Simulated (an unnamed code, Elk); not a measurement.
Ge: computed DOS

```cif
data_structure
_symmetry_space_group_name_H-M 'P 1'
_symmetry_Int_Tables_number 1
_cell_length_a 4.0005
_cell_length_b 4.0005
_cell_length_c 4.0005
_cell_angle_alpha 60.000
_cell_angle_beta 60.000
_cell_angle_gamma 60.000
_cell_volume 45.27
loop_
_atom_site_label
_atom_site_type_symbol
_atom_site_fract_x
_atom_site_fract_y
_atom_site_fract_z
_atom_site_occupancy
Ge1 Ge 0.50000 0.50000 0.50000 1
Ge2 Ge 0.75000 0.75000 0.75000 1
```

The runs use the primitive cell with vectors (0.000, 2.829, 2.829), (2.829, 0.000, 2.829), (2.829, 2.829, 0.000) Å, to which the k mesh refers.

The conventional cell has a = 5.658 Å, b = 5.658 Å, c = 5.658 Å, α = 90.00°, β = 90.00°, γ = 90.00°. Ge (atom 1) has 4 Ge at 2.45 Å as nearest neighbours.

The cell is a measured one (Crystallography Open Database entry 9011050); the temperature and pressure of the measurement aren't taken into account, and nothing was relaxed.

Method: DFT, TB-mBJ exchange potential with LDA correlation, all-electron APW+lo, Dirac cores, scalar-relativistic bands in Elk 11.2.3 with local patches.

Settings: a Γ-centred 10×10×10 k mesh, Fermi–Dirac smearing of 0.0544 eV, R·Kmax = 8 on the mean sphere radius, lmax = 10, no spin polarisation; the energy settled, though the test on the potential was never met; the unnamed code's LAPW agrees with Elk's plain run of this crystal within 0.15 eV in the gap (where the two part, Elk's levels and gaps are left out).

Question: Which of the resolved shells contributes most in the top eV of the valence band?

Answer: Ge p, with 45 % of all states there; Ge d follows with 4 %.

Question: Tabulate the density of states.

Answer: States per eV and cell, averaged over 0.6 eV, from -5.5 to 3.6 eV, with energies (bin centres) from the valence-band top; empty bins are left out. The partial columns, the largest 3 alone, are parts inside the muffin-tin spheres by angular momentum, or the part between the spheres (interstitial), summed over atoms of an element.
| E (eV) | total | interstitial | Ge p | Ge s |
| --- | --- | --- | --- | --- |
| -5.3 | 0.25 | 0.11 | 0.04 | 0.09 |
| -4.7 | 0.18 | 0.08 | 0.03 | 0.06 |
| -4.1 | 0.58 | 0.34 | 0.18 | 0.05 |
| -3.6 | 1.20 | 0.72 | 0.41 | 0.05 |
| -3.0 | 1.43 | 0.83 | 0.53 | 0.05 |
| -2.4 | 1.49 | 0.84 | 0.59 | 0.04 |
| -1.8 | 1.34 | 0.72 | 0.56 | 0.02 |
| -1.3 | 0.86 | 0.45 | 0.38 | 0.01 |
| -0.7 | 0.32 | 0.16 | 0.15 | 0.00 |
| -0.1 | 0.05 | 0.03 | 0.03 | 0.00 |
| 1.1 | 0.08 | 0.05 | 0.01 | 0.02 |
| 1.6 | 0.73 | 0.44 | 0.12 | 0.13 |
| 2.2 | 1.73 | 1.02 | 0.32 | 0.30 |
| 2.8 | 1.13 | 0.67 | 0.22 | 0.17 |
| 3.4 | 1.02 | 0.60 | 0.24 | 0.12 |

Cost: 3 timed runs behind this (inputs of 2 atoms; 1 unconverged or failed); wall time on one thread of Arm Neoverse V1 (where recorded). Of these: unnamed code, 29 s. Each time covers all that its run computed. Some hosts were shared, so the times are rough. The unnamed code was a development build.
